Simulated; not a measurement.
# AlPO4: properties at the relaxed cell

This session takes AlPO4 and sets out to relax it again with other functionals.

Method: DFT PBE, scalar-relativistic, plane waves, PAW.

### Step 1. The system as given

The structure is trigonal, space group P3_121 (No. 152). The conventional cell has a = 5.056 Å, b = 5.056 Å, c = 11.164 Å, α = 90.00°, β = 90.00°, γ = 120.00°. Around Al (site symmetry 2) lie 4 O at 1.75 to 1.76 Å. Around P (site symmetry 2) lie 4 O at 1.54 Å. O (site symmetry 1) has 1 P at 1.54 Å and 1 Al at 1.76 Å as nearest neighbours. Around O (site symmetry 1) lie 1 P at 1.54 Å and 1 Al at 1.75 Å.

As a file:

```cif
data_structure
_symmetry_space_group_name_H-M 'P 1'
_symmetry_Int_Tables_number 1
_cell_length_a 5.0560
_cell_length_b 5.0560
_cell_length_c 11.1642
_cell_angle_alpha 90.000
_cell_angle_beta 90.000
_cell_angle_gamma 120.000
_cell_volume 247.16
loop_
_atom_site_label
_atom_site_type_symbol
_atom_site_fract_x
_atom_site_fract_y
_atom_site_fract_z
_atom_site_occupancy
Al1 Al 0.47271 0.00000 0.33333 1
Al2 Al 0.00000 0.47271 0.66667 1
Al3 Al 0.52729 0.52729 0.00000 1
P1 P 0.47336 0.00000 0.83333 1
P2 P 0.00000 0.47336 0.16667 1
P3 P 0.52664 0.52664 0.50000 1
O1 O 0.41720 0.24749 0.88803 1
O2 O 0.75251 0.16971 0.22137 1
O3 O 0.83029 0.58280 0.55470 1
O4 O 0.24749 0.41720 0.11197 1
O5 O 0.16971 0.75251 0.77863 1
O6 O 0.58280 0.83029 0.44530 1
O7 O 0.41676 0.28069 0.40129 1
O8 O 0.71931 0.13607 0.73462 1
O9 O 0.86393 0.58324 0.06795 1
O10 O 0.28069 0.41676 0.59871 1
O11 O 0.13607 0.71931 0.26538 1
O12 O 0.58324 0.86393 0.93205 1
```

This cell was relaxed beforehand with the same method: volume 13.73 Å³/atom, gap on the mesh 5.61 eV.

### Step 2. Relaxing with PBEsol

File input.yaml:

```yaml
crystal:
  lattice:
    - [5.0559987511, 0.0, 0.0]
    - [-2.5279993756, 4.37862336, 0.0]
    - [0.0, 0.0, 11.1641699815]
  atoms:
    - { symbol: Al, position: [0.4727092016, 0.0, 0.3333333333] }
    - { symbol: Al, position: [0.0, 0.4727092016, 0.6666666667] }
    - { symbol: Al, position: [0.5272907984, 0.5272907984, 0.0] }
    - { symbol: P, position: [0.473357636, 0.0, 0.8333333333] }
    - { symbol: P, position: [0.0, 0.473357636, 0.1666666667] }
    - { symbol: P, position: [0.526642364, 0.526642364, 0.5] }
    - { symbol: O, position: [0.4171981162, 0.2474901663, 0.8880317479] }
    - { symbol: O, position: [0.7525098337, 0.1697079499, 0.2213650812] }
    - { symbol: O, position: [0.8302920501, 0.5828018838, 0.5546984146] }
    - { symbol: O, position: [0.2474901663, 0.4171981162, 0.1119682521] }
    - { symbol: O, position: [0.1697079499, 0.7525098337, 0.7786349188] }
    - { symbol: O, position: [0.5828018838, 0.8302920501, 0.4453015854] }
    - { symbol: O, position: [0.4167593475, 0.280688956, 0.401286801] }
    - { symbol: O, position: [0.719311044, 0.1360703915, 0.7346201343] }
    - { symbol: O, position: [0.8639296085, 0.5832406525, 0.0679534676] }
    - { symbol: O, position: [0.280688956, 0.4167593475, 0.598713199] }
    - { symbol: O, position: [0.1360703915, 0.719311044, 0.2653798657] }
    - { symbol: O, position: [0.5832406525, 0.8639296085, 0.9320465324] }
basis:
  ecutwfc: 420
kpoints:
  mp_grid: { grid: [6, 6, 2] }
hamiltonian:
  xc: pbesol
scf:
  occupations: { method: gaussian, width: 0.02 }
output:
  forces: true
  stress: true
  eigenvalues: true
relax:
  adjacent_minimum: "off"
  f_tol: 0.005
  max_steps: 50
  cell: { stress_tol: 0.05 }
```

Run with:

```
> dft run input.yaml --threads 8 --pin off --max-ram 22528MiB --backend cpu --events-out ev --progress --plain --runs-dir out
```

### Step 3. Relaxing with PBE+D3(BJ)

Changes to input.yaml since step 2:

```diff
@@ -29,3 +29,4 @@
 hamiltonian:
-  xc: pbesol
+  xc: pbe
+  dispersion: d3bj
 scf:
```

### Step 4. The cell under LDA

Changes to input.yaml since step 3:

```diff
@@ -29,4 +29,3 @@
 hamiltonian:
-  xc: pbe
-  dispersion: d3bj
+  xc: lda
 scf:
```

(Steps that only read results are left out.)

**Question.** What will these runs give?

**Answer**, as computed:

The volumes rise in the order LDA, PBE+D3(BJ), PBEsol, PBE, over 10.3 %. PBE+D3(BJ) comes nearest to the reported cell (+1.4 %).

Wall times with 18 atoms in the input, where recorded: PBE cell relaxation, 14 s; PBEsol cell relaxation, 16 s; PBE+D3(BJ) cell relaxation, 17 s; LDA cell relaxation, 20 s. They ran on 8 threads of Intel Xeon 6975P-C (Granite Rapids). The times give a sense of scale, and aren't a controlled comparison. The hosts were shared, so the times are rough. The program was a development build.
